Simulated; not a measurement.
An input (plane waves, PAW) for LiIn that has something wrong with it:

```yaml
crystal:
  lattice:
    - [0.0, 3.4511190962, 3.4511190962]
    - [3.4511190962, 0.0, 3.4511190962]
    - [3.4511190962, 3.4511190962, 0.0]
  atoms:
    - { symbol: Li, position: [0.0, 0.0, 0.0] }
    - { symbol: Li, position: [0.25, 0.25, 0.25] }
    - { symbol: In, position: [0.5, 0.5, 0.5] }
    - { symbol: In, position: [0.75, 0.75, 0.75] }
basis:
  ecutwfc: 420
  ecutrho_ratio: 4
kpoints:
  mp_grid: { grid: [8, 8, 8] }
hamiltonian:
  xc: pbe
scf:
  occupations: { method: fixed }
  max_iter: 80
output:
  forces: true
  stress: true
```

Launched as:
```sh
dft run input.yaml --threads 2 --pin off --max-ram 2662MiB --backend cpu --events-out ev --progress --plain --runs-dir out
```

What the program printed:

```
SCF iter   1: F=—  HF=-11606.099968 eV  |F-HF|=—  |Δ(HF+E_count)|=         —  Δρ=6.92e-4  dr2=3.61e-4
SCF iter   2: F=—  HF=-11606.097955 eV  |F-HF|=—  |Δ(HF+E_count)|=   2.01e-3  Δρ=6.58e-4  dr2=2.79e-4
SCF iter   3: F=—  HF=-11606.097906 eV  |F-HF|=—  |Δ(HF+E_count)|=   4.87e-5  Δρ=2.74e-4  dr2=3.44e-5
SCF iter   4: F=—  HF=-11606.097934 eV  |F-HF|=—  |Δ(HF+E_count)|=   2.80e-5  Δρ=7.29e-5  dr2=4.03e-6
SCF iter   5: F=—  HF=-11606.097933 eV  |F-HF|=—  |Δ(HF+E_count)|=   1.69e-6  Δρ=2.54e-5  dr2=4.56e-7
SCF iter   6: F=-11606.097932 eV  HF=-11606.097932 eV  |F-HF|=2.08e-8  |Δ(HF+E_count)|=   2.26e-7  Δρ=5.19e-6  dr2=1.80e-8
```

```
SCF 1 converged in 6 iterations: F = -11606.097932 eV  dr2 = 1.80e-8
SCF converged after 6 iterations
Free energy (F): -11606.097932 eV
E sigma→0 (E₀):  -11606.097932 eV
Fermi energy:    8.635229 eV
--- Forces (eV/Å), atoms counted from 1 ---
  atom   1  Li     0.00000000     0.00000000     0.00000000
  atom   2  Li     0.00000000     0.00000000     0.00000000
  atom   3  In     0.00000000     0.00000000     0.00000000
  atom   4  In     0.00000000     0.00000000     0.00000000
--- Stress (GPa, compression-positive) ---
       -0.367528       0.000000       0.000000
        0.000000      -0.367528       0.000000
        0.000000       0.000000      -0.367528
  P = ⅓ Tr σ = -0.3675 GPa (-3.675 kbar)
```

**Question.** What is wrong with it?

**Answer.** Fixed occupations whatever the gap. Against the sound input: scf.occupations: {"method": "gaussian", "width": 0.05} → {"method": "fixed"} (the cap on iterations is only a precaution).

The run converged all the same; its warnings (band overlap at count, metallic iterate, unresolved pair at count) point to the fault. Its energy lies 10 meV/atom from the sound one. Run time: 1.9 s on 2 threads of Arm Neoverse V2, with other jobs on the host, peak memory 0.35 GiB. The run before the change (PBE, 420 eV, 8×8×8 mesh) gave:

```tsv
run	P (GPa)	gap on the mesh (eV)	cell moment (μB)	largest force component (eV/Å)
sound	0.0	metal	–	0.000
spoiled	-0.4	metal	–	0.000
```

The chain of runs began from a cell as deposited in COD, expanded in volume.
